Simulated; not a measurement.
Geometry optimisation: input, command and trajectory.

```yaml
crystal:
  lattice:
    - [2.865, 0.0, 0.0]
    - [0.0, 4.645, 0.0]
    - [0.0, 0.0, 4.045]
  atoms:
    - { symbol: B, position: [0.0, 0.809, 0.361] }
    - { symbol: B, position: [0.0, 0.191, 0.361] }
    - { symbol: B, position: [0.5, 0.309, 0.639] }
    - { symbol: B, position: [0.5, 0.691, 0.639] }
    - { symbol: Ru, position: [0.0, 0.0, 0.8492] }
    - { symbol: Ru, position: [0.5, 0.5, 0.1508] }
basis:
  ecutwfc: 420
kpoints:
  mp_grid: { grid: [12, 8, 10] }
hamiltonian:
  xc: pbe
scf:
  occupations: { method: gaussian, width: 0.1 }
output:
  forces: true
  stress: true
  eigenvalues: true
relax:
  adjacent_minimum: "off"
  f_tol: 0.005
  max_steps: 80
  cell: { stress_tol: 0.05 }
```

```bash
dft run input.yaml --threads 2 --pin off --max-ram 5120MiB --backend cpu --events-out ev --progress --plain --runs-dir out
```

The calculation used an electronic-structure code, DFT PBE, scalar-relativistic, plane waves, PAW.

Of 7 frames 6 are shown, positions in Å and forces in eV/Å; the SCF threshold varies from step to step. Steps run on the plane waves of an earlier cell, with a Pulay correction in the pressure. The basis is chosen afresh for the last frame, the zero of the energies, and at times for earlier ones too; energy and pressure step there, also at an unchanged geometry.

```xyz
6
Lattice="2.8650 0.0000 0.0000 0.0000 4.6450 0.0000 0.0000 0.0000 4.0450" Properties=species:S:1:pos:R:3:forces:R:3 pbc="T T T" step=1 free_energy_over_end_meV_per_atom=4.08 pressure_GPa=1.91
B     0.0000    3.7578    1.4602    0.0000   -0.4212    0.1881
B     0.0000    0.8872    1.4602    0.0000    0.4212    0.1881
B     1.4325    1.4353    2.5848    0.0000   -0.4212   -0.1881
B     1.4325    3.2097    2.5848    0.0000    0.4212   -0.1881
Ru    0.0000    0.0000    3.4350    0.0000    0.0000   -0.2635
Ru    1.4325    2.3225    0.6100    0.0000    0.0000    0.2635
6
Lattice="2.8756 0.0000 0.0000 0.0000 4.6468 0.0000 0.0000 0.0000 4.0574" Properties=species:S:1:pos:R:3:forces:R:3 pbc="T T T" step=2 free_energy_over_end_meV_per_atom=1.64 pressure_GPa=-0.02
B     0.0000    3.7521    1.4692    0.0000   -0.2750    0.0948
B     0.0000    0.8947    1.4692    0.0000    0.2750    0.0948
B     1.4378    1.4287    2.5882    0.0000   -0.2750   -0.0948
B     1.4378    3.2181    2.5882    0.0000    0.2750   -0.0948
Ru    0.0000    0.0000    3.4397    0.0000    0.0000   -0.0735
Ru    1.4378    2.3234    0.6177    0.0000    0.0000    0.0735
6
Lattice="2.8697 0.0000 0.0000 0.0000 4.6587 0.0000 0.0000 0.0000 4.0545" Properties=species:S:1:pos:R:3:forces:R:3 pbc="T T T" step=3 free_energy_over_end_meV_per_atom=0.19 pressure_GPa=-0.01
B     0.0000    3.7502    1.4750    0.0000   -0.0348   -0.0198
B     0.0000    0.9085    1.4750    0.0000    0.0348   -0.0198
B     1.4349    1.4209    2.5795    0.0000   -0.0348    0.0198
B     1.4349    3.2378    2.5795    0.0000    0.0348    0.0198
Ru    0.0000    0.0000    3.4378    0.0000    0.0000    0.0068
Ru    1.4349    2.3293    0.6167    0.0000    0.0000   -0.0068
6
Lattice="2.8792 0.0000 0.0000 0.0000 4.6503 0.0000 0.0000 0.0000 4.0507" Properties=species:S:1:pos:R:3:forces:R:3 pbc="T T T" step=4 free_energy_over_end_meV_per_atom=0.10 pressure_GPa=-0.02
B     0.0000    3.7397    1.4737    0.0000   -0.0053   -0.0112
B     0.0000    0.9106    1.4737    0.0000    0.0053   -0.0112
B     1.4396    1.4146    2.5770    0.0000   -0.0053    0.0112
B     1.4396    3.2357    2.5770    0.0000    0.0053    0.0112
Ru    0.0000    0.0000    3.4351    0.0000    0.0000    0.0183
Ru    1.4396    2.3252    0.6156    0.0000    0.0000   -0.0183
6
Lattice="2.8772 0.0000 0.0000 0.0000 4.6524 0.0000 0.0000 0.0000 4.0508" Properties=species:S:1:pos:R:3:forces:R:3 pbc="T T T" step=5 free_energy_over_end_meV_per_atom=0.09 pressure_GPa=0.00
B     0.0000    3.7417    1.4733    0.0000   -0.0029   -0.0041
B     0.0000    0.9107    1.4733    0.0000    0.0029   -0.0041
B     1.4386    1.4155    2.5775    0.0000   -0.0029    0.0041
B     1.4386    3.2369    2.5775    0.0000    0.0029    0.0041
Ru    0.0000    0.0000    3.4355    0.0000    0.0000    0.0040
Ru    1.4386    2.3262    0.6154    0.0000    0.0000   -0.0040
6
Lattice="2.8770 0.0000 0.0000 0.0000 4.6521 0.0000 0.0000 0.0000 4.0512" Properties=species:S:1:pos:R:3:forces:R:3 pbc="T T T" step=7 free_energy_over_end_meV_per_atom=0.00 pressure_GPa=0.01
B     0.0000    3.7413    1.4732    0.0000    0.0002    0.0002
B     0.0000    0.9108    1.4732    0.0000   -0.0002    0.0002
B     1.4385    1.4153    2.5780    0.0000    0.0002   -0.0002
B     1.4385    3.2368    2.5780    0.0000   -0.0002   -0.0002
Ru    0.0000    0.0000    3.4358    0.0000    0.0000   -0.0002
Ru    1.4385    2.3260    0.6154    0.0000    0.0000    0.0002
```

The run took 50 s on 2 threads of Arm Neoverse V2, on a shared host, peak memory 0.52 GiB.